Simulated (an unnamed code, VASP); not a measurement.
**TaS2 in VASP and in the unnamed code**

The input INCAR:

```
PREC     = Accurate       # precision mode
ENCUT    = 600            # plane-wave cutoff, eV
EDIFF    = 1E-6           # SCF threshold, eV
ISMEAR   = -1             # smearing method
SIGMA    = 0.05           # smearing width, eV
LREAL    = False          # projectors in reciprocal space
LASPH    = True           # aspherical terms in the spheres
NELM     = 80             # most SCF steps
ALGO     = Normal         # electronic algorithm
ISIF     = 3              # what is computed and relaxed
LWAVE    = False          # write WAVECAR
LCHARG   = False          # write CHGCAR
GGA      = RP             # functional
IVDW     = 12             # dispersion correction
IBRION   = 2              # ionic algorithm
NSW      = 40             # ionic steps
EDIFFG   = -0.005         # ionic threshold
```

Contents of KPOINTS:

```
Automatic mesh
0
Gamma
  9 9 5
```

Contents of POSCAR:

```
TaS2
1.0
    3.3500000000      0.0000000000      0.0000000000
   -1.6750000000      2.9011851027      0.0000000000
    0.0000000000      0.0000000000      5.8600000000
Ta S
1 2
Direct
    0.0000000000      0.0000000000      0.0000000000
    0.6666666667      0.3333333333      0.7500000000
    0.3333333333      0.6666666667      0.2500000000
```

Contents of input.yaml:

```yaml
crystal:
  lattice:
    - [3.35, 0.0, 0.0]
    - [-1.675, 2.9011851027, 0.0]
    - [0.0, 0.0, 5.86]
  atoms:
    - { symbol: Ta, position: [0.0, 0.0, 0.0] }
    - { symbol: S, position: [0.6666666667, 0.3333333333, 0.75] }
    - { symbol: S, position: [0.3333333333, 0.6666666667, 0.25] }
hamiltonian:
  xc: rpbe
  pseudopotentials: { kind: paw }
  dispersion: d3bj
kpoints:
  mp_grid: { grid: [9, 9, 5] }
scf:
  occupations: { method: fermi_dirac, width: 0.05 }
output:
  forces: true
  stress: true
  eigenvalues: true
relax:
  f_tol: 0.01
  max_steps: 40
  cell: { stress_tol: 0.05 }
```

Alike in both runs: task relaxation of cell and atoms; functional RPBE; dispersion D3(BJ); k mesh 9 × 9 × 5; occupations fermi-dirac, width 0.05 eV; no spin polarisation.

|  | VASP | unnamed code |
| --- | --- | --- |
| version | VASP 6.6.1 | unnamed code |
| potentials or method | VASP PAW PBE potentials, release 64 (Ta_pv, S) | unnamed-code PAW |
| plane-wave cutoff (eV) | 600 | 420 |
| valence electrons in the cell | 23 | 25 |

The unnamed code gave:

| Quantity | Value |
| --- | --- |
| gap on the k mesh at the Fermi level, each at its own relaxed structure (eV) | none |
| relaxed volume (Å³/atom) | 14.90 |
| relaxed cell length with the largest relative difference (Å) | 5.291 |
| energy change over the relaxation (meV/atom) | -208 |

Question: Estimate VASP's values.

Answer: gap on the k mesh at the Fermi level, each at its own relaxed structure (eV): none; relaxed volume (Å³/atom): 14.90; relaxed cell length with the largest relative difference (Å): 5.290; energy change over the relaxation (meV/atom): -208.

A gap of «none» marks a metal or a gap that the smearing closes. The two sets of potentials don't hold the same shells in valence.

Caveats: the volume moved by over 15 %; the volume moved by -22 % from the deposited cell, more than functionals usually miss; the PAW data sets were made with another functional, which shifts forces and pressure a little (VASP); the plane-wave basis is chosen anew once the cell has moved, so the energies of steps on either side of that aren't comparable (unnamed code); the PAW data sets come from PBE, with cores solved anew for the run's functional, which leaves a small shift of forces and pressure (unnamed code). Spin-orbit coupling is left out, which matters for the levels of Ta.

Cost of the runs:

|  | VASP | unnamed code |
| --- | --- | --- |
| wall time | not given | 14 s |
| run on | 1 core | 2 threads |
| processor | Intel Xeon 6975P-C (Granite Rapids) | Intel Xeon at 2.7 GHz |
| launch command | `mpirun -np 1 vasp_std > vasp.out` | `dft run input.yaml --threads 2 --pin off --max-ram 5632MiB --backend cpu --events-out ev --progress --plain --runs-dir out` |

Each time is that of a single run on a shared host, so it is rough. The unnamed code's time covers its whole relaxation, of 7 steps. The unnamed code was a development build.
